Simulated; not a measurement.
input.yaml

```yaml
crystal:
  lattice:
    - [3.0441660223, 0.0, 0.0]
    - [0.0, 3.0441660223, 0.0]
    - [0.0, 0.0, 3.4934288151]
  atoms:
    - { symbol: Ti, position: [0.5, 0.5, 0.5] }
    - { symbol: Rh, position: [0.0, 0.0, 0.0] }
basis:
  ecutwfc: 500
kpoints:
  mp_grid: { grid: [14, 14, 12] }
hamiltonian:
  xc: r2scan
scf:
  occupations: { method: gaussian, width: 0.1 }
output:
  forces: true
  stress: true
  eigenvalues: true
  write_density: true
  write_potential: true
  elf: true
  volumetric_format: npy
relax:
  adjacent_minimum: "off"
  f_tol: 0.01
  max_steps: 30
  cell: { stress_tol: 0.1, fix: [volume] }
```

Run as
```bash
dft run input.yaml --threads 1 --pin off --max-ram 2560MiB --backend cpu --events-out ev --progress --plain --runs-dir out
```

These are results of DFT r2SCAN, scalar-relativistic, plane waves, PAW, not measurements.

Abridged output (iterations and final results):

```
SCF iter   1: F=—  HF=-8921.119407 eV  |F-HF|=—  |Δ(HF+E_count)|=         —  Δρ=3.12e-2  dr2=5.47e-1  dr2_τ=2.82e-2  ethr=1.77e-3  ⟨swp⟩=4.2  Hψ=18694  notcnv=0
SCF iter   2: F=—  HF=-8921.105005 eV  |F-HF|=—  |Δ(HF+E_count)|=   1.44e-2  Δρ=2.91e-2  dr2=3.68e-1  dr2_τ=5.19e-2  ethr=1.77e-3  ⟨swp⟩=2.0  Hψ=7783  notcnv=0  defer=35
SCF iter   3: F=—  HF=-8921.081871 eV  |F-HF|=—  |Δ(HF+E_count)|=   2.31e-2  Δρ=3.53e-3  dr2=3.82e-3  dr2_τ=2.23e-4  ethr=1.27e-3  ⟨swp⟩=2.0  Hψ=5977  notcnv=0  defer=35
SCF iter   4: F=—  HF=-8921.082979 eV  |F-HF|=—  |Δ(HF+E_count)|=   1.11e-3  Δρ=3.78e-3  dr2=4.94e-3  dr2_τ=4.59e-4  ethr=1.32e-5  ⟨swp⟩=2.0  Hψ=6588  notcnv=0  defer=35
SCF iter   5: F=—  HF=-8921.083072 eV  |F-HF|=—  |Δ(HF+E_count)|=   9.28e-5  Δρ=4.52e-4  dr2=3.47e-5  dr2_τ=4.27e-6  ethr=1.32e-5  ⟨swp⟩=2.0  Hψ=6349  notcnv=0  defer=35
SCF iter   6: F=—  HF=-8921.083091 eV  |F-HF|=—  |Δ(HF+E_count)|=   2.00e-5  Δρ=1.78e-4  dr2=1.39e-5  dr2_τ=5.86e-7  ethr=1.20e-7  ⟨swp⟩=2.1  Hψ=6869  notcnv=0  defer=35
SCF iter   7: F=—  HF=-8921.083090 eV  |F-HF|=—  |Δ(HF+E_count)|=   1.36e-6  Δρ=4.66e-5  dr2=9.53e-7  dr2_τ=1.60e-8  ethr=4.79e-8  ⟨swp⟩=1.6  Hψ=4941  notcnv=0  defer=35
SCF iter   8: F=-8921.083090 eV  HF=-8921.083090 eV  |F-HF|=5.72e-9  |Δ(HF+E_count)|=   8.81e-9  Δρ=9.89e-6  dr2=1.12e-8  dr2_τ=1.47e-9  ethr=3.45e-10  ⟨swp⟩=6.8  Hψ=28023  notcnv=0
the search or the solves at the SCF's close seem to have found levels that the self-consistency loop had missed (the run counts 1). By its estimate they hold under 1e-12 electrons; where the run keeps them, the occupations were computed again with them
SCF 1 converged in 8 iterations: F = -8921.083090 eV  dr2 = 1.12e-8
relax step   1: F+E_penalty+E_count = -8921.08309010 eV  Δ(F+E_penalty+E_count) = +0.000e0 eV  max|allowed force component| = 9.624e-29 eV/Å  Δτ_max = 0.0000 Å  P = -15.846 GPa  Ω = 32.373 Å³  fix = [volume]  reactions: volume -15.846 GPa (8 SCF iters, dr2 threshold 1.00e-7 eV, accepted)
Initial density: handed on by an earlier stage of this run
Initial wavefunctions: those handed on with the density
SCF iter   1: F=—  HF=-8921.082904 eV  |F-HF|=—  |Δ(HF+E_count)|=         —  Δρ=3.08e-4  dr2=2.35e-5  dr2_τ=2.47e-4  ethr=1.31e-7  ⟨swp⟩=2.6  Hψ=24751  notcnv=0
SCF iter   2: F=—  HF=-8921.083173 eV  |F-HF|=—  |Δ(HF+E_count)|=   2.69e-4  Δρ=6.14e-4  dr2=2.03e-4  dr2_τ=1.01e-5  ethr=8.12e-8  ⟨swp⟩=2.0  Hψ=8556  notcnv=0  recentre
SCF iter   3: F=—  HF=-8921.083156 eV  |F-HF|=—  |Δ(HF+E_count)|=   1.67e-5  Δρ=2.34e-4  dr2=1.59e-5  dr2_τ=9.74e-7  ethr=8.12e-8  ⟨swp⟩=2.0  Hψ=6533  notcnv=0
SCF iter   4: F=—  HF=-8921.083157 eV  |F-HF|=—  |Δ(HF+E_count)|=   3.34e-7  Δρ=9.27e-5  dr2=9.49e-7  dr2_τ=2.29e-7  ethr=5.49e-8  ⟨swp⟩=1.1  Hψ=4835  notcnv=0
SCF iter   5: F=—  HF=-8921.083157 eV  |F-HF|=—  |Δ(HF+E_count)|=   6.14e-7  Δρ=3.63e-5  dr2=1.61e-7  dr2_τ=1.33e-8  ethr=3.27e-9  ⟨swp⟩=2.0  Hψ=6518  notcnv=0
SCF iter   6: F=-8921.083158 eV  HF=-8921.083158 eV  |F-HF|=6.53e-9  |Δ(HF+E_count)|=   1.31e-7  Δρ=8.47e-6  dr2=1.15e-8  dr2_τ=1.33e-9  ethr=2.13e-10  ⟨swp⟩=7.1  Hψ=26178  notcnv=0
SCF 2 converged in 6 iterations: F = -8921.083158 eV  dr2 = 1.15e-8
relax step   2: F+E_penalty+E_count = -8921.08315755 eV  Δ(F+E_penalty+E_count) = -6.745e-5 eV  max|allowed force component| = 3.057e-30 eV/Å  Δτ_max = 0.0000 Å  P = -15.837 GPa  Ω = 32.373 Å³  energy of the carried Pulay correction = +1.145e-6 eV  fix = [volume]  reactions: volume -15.837 GPa (6 SCF iters, dr2 threshold 6.18e-8 eV, accepted)
Initial wavefunctions: pseudopotential atomic-orbital guess (no wavefunctions were taken with the density)
SCF iter   1: F=—  HF=-8921.083156 eV  |F-HF|=—  |Δ(HF+E_count)|=         —  Δρ=9.68e-6  dr2=1.31e-8  dr2_τ=1.68e-8  ethr=2.54e-9  ⟨swp⟩=4.0  Hψ=35452  notcnv=0
SCF iter   2: F=—  HF=-8921.083156 eV  |F-HF|=—  |Δ(HF+E_count)|=   1.02e-8  Δρ=8.19e-6  dr2=2.54e-8  dr2_τ=1.60e-9  ethr=4.53e-11  ⟨swp⟩=2.1  Hψ=7119  notcnv=0
SCF iter   3: F=—  HF=-8921.083156 eV  |F-HF|=—  |Δ(HF+E_count)|=   1.35e-8  Δρ=1.70e-5  dr2=1.52e-7  dr2_τ=7.54e-9  ethr=4.53e-11  ⟨swp⟩=2.6  Hψ=7823  notcnv=0  recentre
SCF iter   4: F=—  HF=-8921.083156 eV  |F-HF|=—  |Δ(HF+E_count)|=   1.14e-8  Δρ=1.86e-6  dr2=3.26e-10  dr2_τ=4.02e-11  ethr=4.53e-11  ⟨swp⟩=2.0  Hψ=6512  notcnv=0
SCF iter   5: F=-8921.083156 eV  HF=-8921.083156 eV  |F-HF|=1.46e-11  |Δ(HF+E_count)|=  3.04e-10  Δρ=6.95e-7  dr2=4.68e-11  dr2_τ=4.38e-12  ethr=1.00e-12  ⟨swp⟩=4.0  Hψ=23410  notcnv=0
SCF 3 converged in 5 iterations: F = -8921.083156 eV  dr2 = 4.68e-11
SCF converged after 5 iterations
Free energy (F): -8921.083156 eV
Harris-Foulkes:  -8921.083156 eV  (|F-HF|=1.46e-11)
Internal energy: -8921.066941 eV  (E = F + TS)
E sigma→0 (E₀):  -8921.075048 eV
Entropy (-TS):   -0.016215 eV (-8.107 meV/atom)
Fermi energy:    16.719901 eV
--- Per-component energies (eV) ---
  E_band       = -336.098200
  E_kinetic    = 841.188946
  E_local      = -2612.081022  (includes V_loc(G=0)·N_el)
  E_nonlocal   = 360.956965
  E_hartree    = 971.284330
  E_xc         = -308.921163
  E_vxc        = -446.322893  (∫ρ·V_xc dr)
  E_paw        = -4659.833825  (= ΣΔE_a)
  E_vpaw       = -453.148556  (= ΣTr[D̂ρ^β])
  E_aug_tail   = 0.000760  (compensation charges beyond the density's cutoff)
  E_vtau       = 30.738999  (kinetic-family band-sum trace: ∫τ·v_τ [+ j·A + Jᵃ·Aᵃ] dr)
  E_ewald      = -3513.038515
  E_core_change = -0.623417  (= ΣΔE_core)
  E_smearing   = -0.016215  (= −TS)
--- Forces (eV/Å), atoms counted from 1 ---
  atom   1  Ti     0.00000000     0.00000000     0.00000000
  atom   2  Rh     0.00000000     0.00000000     0.00000000
--- Stress (GPa, compression-positive) ---
      -15.806998       0.000000       0.000000
        0.000000     -15.806998       0.000000
        0.000000       0.000000     -15.898939
  P = ⅓ Tr σ = -15.8376 GPa (-158.376 kbar)
--- Band table (eV; the first three rows and the last of 252) ---
  k-point 0: bands = ["-64.2540", "-43.3731", "-31.3055", "-31.2893", "-31.2893", "-18.4911", "-18.4034", "-18.4034", "9.2504", "11.8420", "12.0049", "14.3766", "14.3766", "15.0656", "17.0062", "17.9565", "19.0768", "19.1338", "19.1338"]
  k-point 1: bands = ["-64.2539", "-43.3729", "-31.3068", "-31.2892", "-31.2892", "-18.4961", "-18.4035", "-18.4035", "9.3610", "11.8988", "12.0479", "14.3846", "14.3846", "15.0847", "16.9260", "17.9289", "19.0047", "19.0047", "19.0464"]
  k-point 2: bands = ["-64.2537", "-43.3726", "-31.3102", "-31.2886", "-31.2886", "-18.5097", "-18.4038", "-18.4038", "9.6841", "12.0578", "12.1720", "14.4088", "14.4088", "15.1380", "16.7017", "17.8255", "18.6763", "18.6763", "18.9620"]
  k-point 251: bands = ["-64.2368", "-43.3230", "-31.3898", "-31.3898", "-31.3058", "-18.6090", "-18.6090", "-18.5132", "12.5227", "12.9560", "12.9560", "14.7759", "15.2691", "15.2691", "15.6942", "16.3957", "18.8758", "19.4260", "25.0610"]
--- Relaxed structure (2 steps of the walk, 2 accepted, 1 SCFs on fresh bases) ---
  F+E_penalty+E_count = -8921.08315581 eV   max|allowed force component| = 1.735e-29 eV/Å   (the final SCF, on the basis selected at the relaxed cell)
  cell:  # Å, volume = 32.3734 Å³
    - [3.04724385, 0.0, 0.0]
    - [0.0, 3.04724385, 0.0]
    - [0.0, 0.0, 3.48637537]
  atoms:
    - { symbol: Ti, position: [0.5, 0.5, 0.5] }
    - { symbol: Rh, position: [0.0, 0.0, 0.0] }
```

The relaxation met its thresholds.

It took 49 s on 1 thread of Arm Neoverse V2, on a shared host, peak memory 0.53 GiB.